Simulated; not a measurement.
Molecular dynamics on a 2×2×1 supercell (16 atoms) of HCl (Cmc2_1), relaxed with r2SCAN+rVV10. Forces come from r2SCAN: Langevin thermostat and barostat (NPT), 100 K, steps of 1 fs. Classical nuclei, no spin polarisation; a few dozen steps show the first response, not equilibrium.

```yaml
crystal:
  lattice:
    - [5.7455155631, -4.8987716603, 0.0]
    - [5.7455155631, 4.8987716603, 0.0]
    - [0.0, 0.0, 5.1202465855]
  atoms:
    - { symbol: H, position: [0.4684033834, 0.0315966166, 0.17664094] }
    - { symbol: H, position: [0.0315966166, 0.4684033834, 0.67664094] }
    - { symbol: Cl, position: [0.3757627387, 0.1242372613, -0.00664094] }
    - { symbol: Cl, position: [0.1242372613, 0.3757627387, 0.49335906] }
    - { symbol: H, position: [0.4684033834, 0.5315966166, 0.17664094] }
    - { symbol: H, position: [0.0315966166, 0.9684033834, 0.67664094] }
    - { symbol: Cl, position: [0.3757627387, 0.6242372613, -0.00664094] }
    - { symbol: Cl, position: [0.1242372613, 0.8757627387, 0.49335906] }
    - { symbol: H, position: [0.9684033834, 0.0315966166, 0.17664094] }
    - { symbol: H, position: [0.5315966166, 0.4684033834, 0.67664094] }
    - { symbol: Cl, position: [0.8757627387, 0.1242372613, -0.00664094] }
    - { symbol: Cl, position: [0.6242372613, 0.3757627387, 0.49335906] }
    - { symbol: H, position: [0.9684033834, 0.5315966166, 0.17664094] }
    - { symbol: H, position: [0.5315966166, 0.9684033834, 0.67664094] }
    - { symbol: Cl, position: [0.8757627387, 0.6242372613, -0.00664094] }
    - { symbol: Cl, position: [0.6242372613, 0.8757627387, 0.49335906] }
kpoints:
  mp_grid: { grid: [2, 2, 4] }
hamiltonian:
  xc: r2scan
scf:
  occupations: { method: fermi_dirac, width: 0.02 }
md:
  ensemble: npt_langevin
  temperature: 100
  timestep: 1.0
  n_steps: 30
  initial_velocities: maxwell_boltzmann
  seed: 1449
```

Command: `dft run input.yaml --threads 4 --pin off --max-ram 3686MiB --backend cpu --events-out ev --progress --plain --runs-dir out`.

Task: What wall time did it need on 4 threads of Arm Neoverse N1, on a shared host, and what peak of host memory did it reach?

Result: About 5.9 min, with a peak of 1.3 GiB.

```tsv
step	t (fs)	T (K)	free energy F from step 0 (meV/atom)	kinetic energy (meV/atom)	pressure (GPa)	volume (Å³/atom)	largest force (eV/Å)
0	0	94	0.0	12.1	0.59	18.01	0.05
1	1	90	0.7	11.6	0.55	18.02	0.49
2	2	85	2.3	10.9	0.54	18.02	0.85
3	3	74	3.6	9.6	0.52	18.03	1.11
4	4	83	3.4	10.8	0.51	18.04	1.00
5	5	95	2.2	12.2	0.52	18.05	0.71
6	6	112	1.2	14.4	0.59	18.06	0.37
7	7	109	1.6	14.1	0.70	18.07	0.41
8	8	100	3.2	12.9	0.82	18.08	0.72
9	9	87	4.8	11.2	0.88	18.10	0.89
10	10	81	5.2	10.5	0.83	18.13	0.87
11	11	87	4.4	11.2	0.73	18.15	0.77
12	12	97	3.4	12.5	0.60	18.18	0.56
13	13	84	3.4	10.8	0.49	18.21	0.39
14	14	76	4.4	9.9	0.45	18.24	0.68
15	15	71	6.0	9.2	0.45	18.27	0.88
16	16	68	6.9	8.8	0.47	18.30	1.05
17	17	71	6.5	9.2	0.54	18.34	0.93
18	18	78	5.3	10.1	0.59	18.38	0.60
19	19	82	4.4	10.6	0.64	18.41	0.41
20	20	75	4.6	9.7	0.66	18.45	0.59
21	21	59	5.6	7.6	0.65	18.48	0.72
22	22	51	6.7	6.7	0.58	18.52	0.96
23	23	47	7.0	6.1	0.47	18.57	1.04
24	24	53	6.1	6.9	0.35	18.61	0.92
25	25	65	4.8	8.4	0.25	18.65	0.64
26	26	68	4.0	8.8	0.21	18.70	0.53
27	27	69	4.1	8.9	0.24	18.74	0.74
28	28	57	4.9	7.4	0.29	18.79	0.83
29	29	53	5.6	6.8	0.35	18.83	1.09
30	30	53	5.1	6.8	0.36	18.88	1.00
```

The temperature starts at 94 K, is lowest at step 23 (47 K, 23 fs) and ends at 53 K. The thermostat hasn't had time to restore it. The atoms start on their lattice sites with kinetic energy alone, so much of it first passes into potential energy.

Positions (Å) and forces (eV/Å) at step 30:
```
cell (Å): 5.836 -4.976 0.000; 5.836 4.976 0.000; 0.000 0.000 5.201
H    2.982  -2.086   0.943    -0.016  -0.013  -0.011
H    3.084   2.214   3.402    -0.064  -0.098  -0.060
Cl   2.986  -1.236  -0.040    -0.040  -0.011   0.084
Cl   2.921   1.272   2.514     0.013   0.095   0.096
H    5.812   0.383   1.037    -0.002   0.227  -0.388
H    5.672   4.684   3.438     0.093  -0.059  -0.047
Cl   5.815   1.162  -0.030     0.052  -0.128   0.369
Cl   5.889   3.702   2.609    -0.091   0.097  -0.099
H    5.825  -4.752   0.710    -0.005   0.361  -0.180
H    5.980  -0.474   3.591     0.064   0.617   0.747
Cl   5.799  -3.743  -0.131     0.004  -0.395   0.341
Cl   5.845  -1.175   2.542    -0.078  -0.688  -0.727
H    8.542  -2.248   0.843     0.213   0.471  -0.358
H    8.716   2.136   3.585    -0.001   0.454   0.466
Cl   8.762  -1.268  -0.025    -0.164  -0.465   0.329
Cl   8.730   1.284   2.632     0.021  -0.463  -0.563
```
